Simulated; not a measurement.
Level of theory: DFT PBE, scalar-relativistic, plane waves, PAW. Settings: cutoff 420 eV, Γ-centred meshes spaced at most about 0.3 Å⁻¹, and about 0.25 Å⁻¹ or finer for metals (2π included), Gaussian smearing. Spin is collinear in cells that carry moments; the others ran without spin or lost their moments.

All energies are static (0 K, no zero-point motion).

Question: Order these relaxed structures of VF2 by energy, lowest first, with the energy over the lowest of them.
1.
(opposed moments near 2.2 μB)
```
CELL_PARAMETERS angstrom
3.40262 -3.40262 0.00000
3.40262 3.40262 0.00000
0.00000 0.00000 3.29229
ATOMIC_POSITIONS crystal
V 0.50000 0.50000 0.50000
V 0.00000 0.00000 0.00000
F 0.30732 0.69268 0.00000
F 0.80732 0.80732 0.50000
F 0.69268 0.30732 0.00000
F 0.19268 0.19268 0.50000
```

2.
(no moments)
```
CELL_PARAMETERS angstrom
2.67771 0.00000 0.00000
-1.33885 2.31896 0.00000
0.00000 0.00000 6.04793
ATOMIC_POSITIONS crystal
V 0.00000 0.00000 0.00000
F 0.33333 0.66667 0.22486
F 0.66667 0.33333 0.77514
```

Answer: 1 (0 meV/atom), 2 (238 meV/atom). Forms: cell 1 rutile type, P4_2/mnm; cell 2 P-3m1. Counting F atoms around V (those within 1.25 times the shortest such distance or 1.15 times the sum of covalent radii): cell 1 has V 6; cell 2 has V 6. Origin: cell 1, reached from a cell as deposited in COD, among other starts; cell 2, invented.

Weakly bound directions are ill-defined at this level, which has no dispersion term (P-3m1), and this can change margins and order among such cells. In such compounds of V a zero gap at this level may well be an artefact, since no Hubbard U is applied. The magnetic state reached may not be the lowest. Cells relaxed within their symmetry can be saddle points. Some types were kept out of the candidates beforehand, so the set may lack a known form.
